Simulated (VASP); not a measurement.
# HfO2 (Fm-3m) in VASP: a series of runs

The runs below take HfO2 through relaxation of cell and atoms, with PBE.

Everything below comes from runs of VASP 6.6.1. Logs are shortened: lines on timing, memory, paths and dates and some standing lists are left out, and cuts for length are marked.

**1. The crystal as given**

The structure is cubic, space group Fm-3m (No. 225). Conventional cell: a = 5.115 Å, b = 5.115 Å, c = 5.115 Å, α = 90.00°, β = 90.00°, γ = 90.00°. Around Hf (site symmetry m-3m) lie 8 O at 2.21 Å. Around O (site symmetry -43m) lie 4 Hf at 2.21 Å.

Measurements of this composition are mostly on another form, of space group No. 14.

**2. Relaxation of cell and atoms, PBE**

The input, INCAR:

```
ALGO = Normal
EDIFF = 1E-7
EDIFFG = -0.002
ENCUT = 520
GGA = PE
IBRION = 2
ISIF = 3
ISMEAR = 0
LASPH = T
LCHARG = F
LREAL = F
LWAVE = F
NELM = 100
NSW = 80
PREC = Accurate
SIGMA = 0.02
```

The input, KPOINTS:

```
k-points
0
Gamma
  2 2 2
```

The input, POSCAR:

```
HfO2
1.0
    0.0000000000      2.5575000000      2.5575000000
    2.5575000000      0.0000000000      2.5575000000
    2.5575000000      2.5575000000      0.0000000000
Hf O
1 2
Direct
    0.0000000000      0.0000000000      0.0000000000
    0.2500000000      0.2500000000      0.2500000000
    0.7500000000      0.7500000000      0.7500000000
```

Potentials or basis: VASP PAW PBE potentials, release 64 (Hf_pv, O).

Started as:

```
cat potpaw_PBE.64/Hf_pv/POTCAR potpaw_PBE.64/O/POTCAR > POTCAR
mpirun -np 1 vasp_std > vasp.out
```

OUTCAR:

```text
EDIFF = 1E-7
   EDIFFG = -0.002
   ENCUT = 520
   GGA = PE
   IBRION = 2
   ISIF = 3
   ISMEAR = 0
   LASPH = T
   LREAL = F
   NELM = 100
   NSW = 80
   PREC = Accurate

 ion  position               nearest neighbor table
   1  0.000  0.000  0.000-   3 2.21   3 2.21   3 2.21   2 2.21   3 2.21   2 2.21   2 2.21   2 2.21

   2  0.250  0.250  0.250-   1 2.21   1 2.21   1 2.21   1 2.21
   3  0.750  0.750  0.750-   1 2.21   1 2.21   1 2.21   1 2.21

  LATTYP: Found a face centered cubic cell.
 ALAT       =     5.1150000000

  Lattice vectors:

 A1 = (   0.0000000000,   2.5575000000,   2.5575000000)
 A2 = (   2.5575000000,   0.0000000000,   2.5575000000)
 A3 = (   2.5575000000,   2.5575000000,   0.0000000000)

Analysis of symmetry for initial positions (statically):
=====================================================================
 Subroutine PRICEL returns:
 Original cell was already a primitive cell.

 Routine SETGRP: Setting up the symmetry group for a
 face centered cubic supercell.

 Subroutine GETGRP returns: Found 48 space group operations
 (whereof 48 operations were pure point group operations)
 out of a pool of 48 trial point group operations.

The static configuration has the point symmetry O_h .

Analysis of symmetry for dynamics (positions and initial velocities):
=====================================================================
 Subroutine PRICEL returns:
 Original cell was already a primitive cell.

 Routine SETGRP: Setting up the symmetry group for a
 face centered cubic supercell.

 Subroutine GETGRP returns: Found 48 space group operations
 (whereof 48 operations were pure point group operations)
 out of a pool of 48 trial point group operations.

The dynamic configuration has the point symmetry O_h .

 Subroutine INISYM returns: Found 48 space group operations
 (whereof 48 operations are pure point group operations),
 and found     1 'primitive' translations

----------------------------------------------------------------------------------------

                                     Primitive cell

  volume of cell :      33.4562

  direct lattice vectors                    reciprocal lattice vectors
     0.000000000  2.557500000  2.557500000    -0.195503421  0.195503421  0.195503421
     2.557500000  0.000000000  2.557500000     0.195503421 -0.195503421  0.195503421
     2.557500000  2.557500000  0.000000000     0.195503421  0.195503421 -0.195503421

  length of vectors
     3.616851186  3.616851186  3.616851186     0.338621859  0.338621859  0.338621859

  position of ions in fractional coordinates (direct lattice)
     0.000000000  0.000000000  0.000000000
     0.250000000  0.250000000  0.250000000
     0.750000000  0.750000000  0.750000000

  ion indices of the primitive-cell ions
   primitive index   ion index
                 1           1
                 2           2
                 3           3

----------------------------------------------------------------------------------------

 KPOINTS: k-points

Automatic generation of k-mesh.
 Grid dimensions read from file:
 generate k-points for:    2    2    2

 Generating k-lattice:

  Cartesian coordinates                     Fractional coordinates (reciprocal lattice)
    -0.097751711  0.097751711  0.097751711     0.500000000  0.000000000  0.000000000
     0.097751711 -0.097751711  0.097751711     0.000000000  0.500000000  0.000000000
     0.097751711  0.097751711 -0.097751711     0.000000000  0.000000000  0.500000000

  Length of vectors
     0.169310929  0.169310929  0.169310929

  Shift w.r.t. Gamma in fractional coordinates (k-lattice)
     0.000000000  0.000000000  0.000000000

 Subroutine IBZKPT returns following result:
 ===========================================

 Found      3 irreducible k-points:

 Following reciprocal coordinates:
            Coordinates               Weight
  0.000000  0.000000  0.000000      1.000000
  0.500000  0.000000  0.000000      4.000000
  0.500000  0.500000  0.000000      3.000000
   k-points           NKPTS =      3   k-points in BZ     NKDIM =      3   number of bands    NBANDS=     15
   number of dos      NEDOS =    301   number of ions     NIONS =      3
   total plane-waves  NPLWV =  21952
   dimension x,y,z NGX =    28 NGY =   28 NGZ =   28
   dimension x,y,z NGXF=    56 NGYF=   56 NGZF=   56
   ions per type =               1   2
   NGX,Y,Z   is equivalent  to a cutoff of  12.87, 12.87, 12.87 a.u.
   NGXF,Y,Z  is equivalent  to a cutoff of  25.74, 25.74, 25.74 a.u.
 SYSTEM =  unknown system
   PREC   = accura    normal or accurate (medium, high low for compatibility)
   ISTART =      0    job   : 0-new  1-cont  2-samecut
   ICHARG =      2    charge: 1-file 2-atom 10-const
   ISPIN  =      1    spin polarized calculation?
   LNONCOLLINEAR =      F non collinear calculations
   LSORBIT =      F    spin-orbit coupling
   LASPH  =      T    aspherical Exc in radial PAW
   ENCUT  =  520.0 eV  38.22 Ry    6.18 a.u.   6.72  6.72  6.72*2*pi/ulx,y,z
   NELM   =    100;   NELMIN=  2; NELMDL= -5     # of ELM steps
   EDIFF  = 0.1E-06   stopping-criterion for ELM
   LREAL  =      F    real-space projection
   EDIFFG = -.2E-02   stopping-criterion for IOM
   NSW    =     80    number of steps for IOM
   IBRION =      2    ionic relax: 0-MD 1-quasi-New 2-CG
   NFREE  =      1    steps in history (QN), initial steepest desc. (CG)
   ISIF   =      3    stress and relaxation
   ISYM   =      2    0-nonsym 1-usesym 2-fastsym
   POTIM  = 0.5000    time-step for ionic-motion
   TEBEG  =    0.0;   TEEND  =   0.0 temperature during run
   PSTRESS=    0.0 pullay stress
   NELECT =      22.0000    total number of electrons
   NUPDOWN=      -1.0000    fix difference up-down
   EMIN   =  10.00;   EMAX   =-10.00  energy-range for DOS
   EFERMI =   0.00;   METHOD = LEGACY
   ISMEAR =     0;   SIGMA  =   0.02  broadening in eV -4-tet -1-fermi 0-gaus
   EFERMI_NEDOS =   21; number of points for ismear=-14 and -15
   IALGO  =     38    algorithm
   IMIX   =      4    mixing-type and parameters
     AMIX     =   0.40;   BMIX     =  1.00
     AMIX_MAG =   1.60;   BMIX_MAG =  1.00
  volume/ion in A,a.u.               =      11.15        75.26
  Fermi-wavevector in a.u.,A,eV,Ry     =   1.423607  2.690227 27.574337  2.026657
  Thomas-Fermi vector in A             =   2.544186
   LORBIT       =      0    0 simple, 1 ext, 2 COOP (PROOUT), +10 PAW based schemes
   GGA     = PE    functional components
   LHFCALC =     F    Hartree Fock is set to
   AEXX    =    0.0000 exact exchange contribution
   IVDW    =     0    specifies the selected vdW correction
   LEPSILON=     F    determine dielectric tensor
   LRPA    =     F    only Hartree local field effects (RPA)
 conjugate gradient relaxation of ions
 non-spin polarized calculation
 Gauss-broadening in eV      SIGMA  =   0.02
  energy-cutoff  :      520.00
  volume of cell :       33.46
 maximum number of plane-waves:       934
 NGX is ok and might be reduce to    28
   NGX = 13   NGY = 13   NGZ = 13

--------------------------------------- Ionic step        1  -------------------------------------------

 number of electron      21.9999993 magnetization

 Free energy of the ion-electron system (eV)
  ---------------------------------------------------
  ext. energy  EPLUGINS =         0.00000000
  ---------------------------------------------------
  free energy    TOTEN  =       -29.73299010 eV

  energy without entropy =      -29.73299010  energy(sigma->0) =      -29.73299010

------------------------ aborting loop because EDIFF is reached ----------------------------------------

  FORCE on cell =-STRESS in cart. coord.  units (eV):
  Direction    XX          YY          ZZ          XY          YZ          ZX
  --------------------------------------------------------------------------------------
  -------------------------------------------------------------------------------------
  Total       -0.4984250     -0.4984250     -0.4984250     -0.0000000     -0.0000000      0.0000000
  in kB      -23.8689584    -23.8689584    -23.8689584     -0.0000000     -0.0000000      0.0000000
  external PRESSURE =     -23.8689584 kB  Pullay stress =       0.0000000 kB

 VOLUME and BASIS-vectors are now :
 -----------------------------------------------------------------------------
  energy-cutoff  :      520.00
  volume of cell :       33.46
      direct lattice vectors                 reciprocal lattice vectors
     0.000000000  2.557500000  2.557500000    -0.195503421  0.195503421  0.195503421
     2.557500000  0.000000000  2.557500000     0.195503421 -0.195503421  0.195503421
     2.557500000  2.557500000  0.000000000     0.195503421  0.195503421 -0.195503421

 POSITION                                       TOTAL-FORCE (eV/Angst)
 -----------------------------------------------------------------------------------
      0.00000      0.00000      0.00000        -0.000000     -0.000000     -0.000000
      1.27875      1.27875      1.27875        -0.000000      0.000000     -0.000000
      3.83625      3.83625      3.83625         0.000000     -0.000000      0.000000
 -----------------------------------------------------------------------------------
    total drift:                                0.000000      0.000000      0.000000

  FREE ENERGIE OF THE ION-ELECTRON SYSTEM (eV)
  ---------------------------------------------------
  free  energy   TOTEN  =       -29.7329901009 eV
[... 17 lines left out ...]
 VOLUME and BASIS-vectors are now :
 -----------------------------------------------------------------------------
  energy-cutoff  :      520.00
  volume of cell :       32.66
      direct lattice vectors                 reciprocal lattice vectors
    -0.000000000  2.537001344  2.537001344    -0.197083065  0.197083065  0.197083065
     2.537001344 -0.000000000  2.537001344     0.197083065 -0.197083065  0.197083065
     2.537001344  2.537001344  0.000000000     0.197083065  0.197083065 -0.197083065

 POSITION                                       TOTAL-FORCE (eV/Angst)
 -----------------------------------------------------------------------------------
      5.07400      5.07400      5.07400         0.000000     -0.000000      0.000000
      1.26850      1.26850      1.26850        -0.000000     -0.000000      0.000000
      3.80550      3.80550      3.80550         0.000000      0.000000     -0.000000
 -----------------------------------------------------------------------------------
    total drift:                                0.000000     -0.000000      0.000000

  FREE ENERGIE OF THE ION-ELECTRON SYSTEM (eV)
  ---------------------------------------------------
  free  energy   TOTEN  =       -29.7300084740 eV

  energy  without entropy=      -29.7300084740  energy(sigma->0) =      -29.73000847

--------------------------------------- Ionic step        3  -------------------------------------------

 number of electron      21.9999992 magnetization

 Free energy of the ion-electron system (eV)
  ---------------------------------------------------
  ext. energy  EPLUGINS =         0.00000000
  ---------------------------------------------------
  free energy    TOTEN  =       -29.73543397 eV

  energy without entropy =      -29.73543397  energy(sigma->0) =      -29.73543397

 E-fermi :   4.4983     XC(G=0): -11.7397

 val. band max:        4.3071358725   @ k =   0.5000   0.5000   0.0000
 cond. band min:       7.8656869125   @ k =   0.5000   0.5000   0.0000
 fundamental gap:      3.5585510400
 Fermi energy:         4.4982780204

 k-point     1 :       0.0000    0.0000    0.0000
  band No.  band energies     occupation
      1     -25.7972      2.00000
      2     -25.7972      2.00000
      3     -25.7972      2.00000
      4     -14.3552      2.00000
      5     -11.3701      2.00000
      6      -1.0203      2.00000
      7      -1.0203      2.00000
      8      -1.0203      2.00000
      9       3.6965      2.00000
     10       3.6965      2.00000
     11       3.6965      2.00000
     12       7.8983      0.00000
     13       7.8983      0.00000
     14       9.8837      0.00000
     15      14.3232      0.00000

 k-point     2 :       0.5000    0.0000    0.0000
  band No.  band energies     occupation
      1     -26.1844      2.00000
      2     -25.8424      2.00000
      3     -25.8424      2.00000
      4     -13.1352      2.00000
      5     -12.1025      2.00000
      6       0.0023      2.00000
      7       0.0023      2.00000
      8       1.2388      2.00000
      9       1.5701      2.00000
     10       2.4663      2.00000
     11       2.4663      2.00000
     12       8.6016      0.00000
     13       8.6016      0.00000
     14      10.8829      0.00000
     15      13.2006      0.00000
[... 29 lines left out ...]
 VOLUME and BASIS-vectors are now :
 -----------------------------------------------------------------------------
  energy-cutoff  :      520.00
  volume of cell :       33.13
      direct lattice vectors                 reciprocal lattice vectors
    -0.000000000  2.549224188  2.549224188    -0.196138104  0.196138104  0.196138104
     2.549224188 -0.000000000  2.549224188     0.196138104 -0.196138104  0.196138104
     2.549224188  2.549224188  0.000000000     0.196138104  0.196138104 -0.196138104

 POSITION                                       TOTAL-FORCE (eV/Angst)
 -----------------------------------------------------------------------------------
      0.00000      0.00000      0.00000         0.000000      0.000000      0.000000
      1.27461      1.27461      1.27461        -0.000000     -0.000000     -0.000000
      3.82384      3.82384      3.82384         0.000000      0.000000      0.000000
 -----------------------------------------------------------------------------------
    total drift:                                0.000000      0.000000      0.000000

  FREE ENERGIE OF THE ION-ELECTRON SYSTEM (eV)
  ---------------------------------------------------
  free  energy   TOTEN  =       -29.7354339721 eV

  energy  without entropy=      -29.7354339721  energy(sigma->0) =      -29.73543397

 reached required accuracy - stopping structural energy minimisation
```

It took 6.8 s on 1 thread of Intel Xeon 6975P-C (Granite Rapids), shared host; peak memory 0.16 GiB.

What came out:

- Free energy: -29.7354 eV
- Relaxed volume: 11.04 Å³/atom
- Relaxed cell: a = 3.605 Å, b = 3.605 Å, c = 3.605 Å, α = 60.00°, β = 60.00°, γ = 60.00°
- Space group after relaxing (to 0.05 Å): Fm-3m (No. 225)
- Energy gained by relaxing: 0.8 meV/atom
- Ionic steps: 3
- Pressure after relaxing: 0.0 GPa
- Band gap on the k mesh: 3.56 eV, direct

Step by step:
| step | energy change (eV) | largest force (eV/Å) | pressure (GPa) | volume (Å³) |
| --- | --- | --- | --- | --- |
| 1 | 0.0000 | 0.0000 | -2.39 | 33.46 |
| 2 | 0.0030 | 0.0000 | 3.73 | 32.66 |
| 3 | -0.0024 | 0.0000 | 0.00 | 33.13 |

Final structure:
```
CELL_PARAMETERS angstrom
0.00000 2.54922 2.54922
2.54922 0.00000 2.54922
2.54922 2.54922 0.00000
ATOMIC_POSITIONS crystal
Hf 0.00000 0.00000 0.00000
O 0.25000 0.25000 0.25000
O 0.75000 0.75000 0.75000
```

Caveat: the k mesh is coarse (spacing up to 1.06 Å⁻¹), so the values aren't converged; spin-orbit coupling is left out, which moves the levels of the heavy elements.

**3. Relaxation of cell and atoms, PBE**

This run uses another cell than the first one, of 11.04 Å³/atom, 0.990 times its volume.

INCAR is that of step 2.

KPOINTS is that of step 2.

The input, POSCAR:

```
HfO2                                    
1.0
   -0.0000000000      2.5492241877      2.5492241877
    2.5492241877     -0.0000000000      2.5492241877
    2.5492241877      2.5492241877      0.0000000000
  Hf              O             
     1     2
Direct
     0.0000000000000000    0.0000000000000000    0.0000000000000000
     0.2500000000000000    0.2500000000000000    0.2500000000000000
     0.7500000000000000    0.7500000000000000    0.7500000000000000
```

Potentials or basis: VASP PAW PBE potentials, release 64 (Hf_pv, O).

Started as:

```
cat potpaw_PBE.64/Hf_pv/POTCAR potpaw_PBE.64/O/POTCAR > POTCAR
mpirun -np 1 vasp_std > vasp.out
```

Run time: 2.9 s. Hardware: 1 thread of Intel Xeon 6975P-C (Granite Rapids), shared host; peak memory 0.15 GiB.

The run converged. Its results:

```
Free energy             : -29.7347 eV
Pressure after relaxing : 0.0 GPa
Band gap on the k mesh  : 3.56 eV, direct
```

Final structure:
```cif
data_structure
_symmetry_space_group_name_H-M 'P 1'
_symmetry_Int_Tables_number 1
_cell_length_a 3.6051
_cell_length_b 3.6051
_cell_length_c 3.6051
_cell_angle_alpha 60.000
_cell_angle_beta 60.000
_cell_angle_gamma 60.000
_cell_volume 33.13
loop_
_atom_site_label
_atom_site_type_symbol
_atom_site_fract_x
_atom_site_fract_y
_atom_site_fract_z
_atom_site_occupancy
Hf1 Hf 0.00000 0.00000 0.00000 1
O1 O 0.25000 0.25000 0.25000 1
O2 O 0.75000 0.75000 0.75000 1
```

Levels at points of the mesh, in eV from the valence-band top:
```tsv
k point	band 8	band 9	band 10	band 11	band 12	band 13	band 14	band 15
(0.00, 0.00, 0.00)	-5.33	-0.61	-0.61	-0.61	3.59	3.59	5.58	10.02
(0.50, 0.00, 0.00)	-3.07	-2.74	-1.84	-1.84	4.29	4.29	6.58	8.89
(0.50, 0.50, 0.00)	-3.47	-1.55	-1.55	0.00	3.56	5.14	6.25	7.79
```

Caveat: the k mesh is coarse (spacing up to 1.07 Å⁻¹), so the values aren't converged; the relaxation stopped at its first step, so nothing moved; spin-orbit coupling is left out, which moves the levels of the heavy elements.
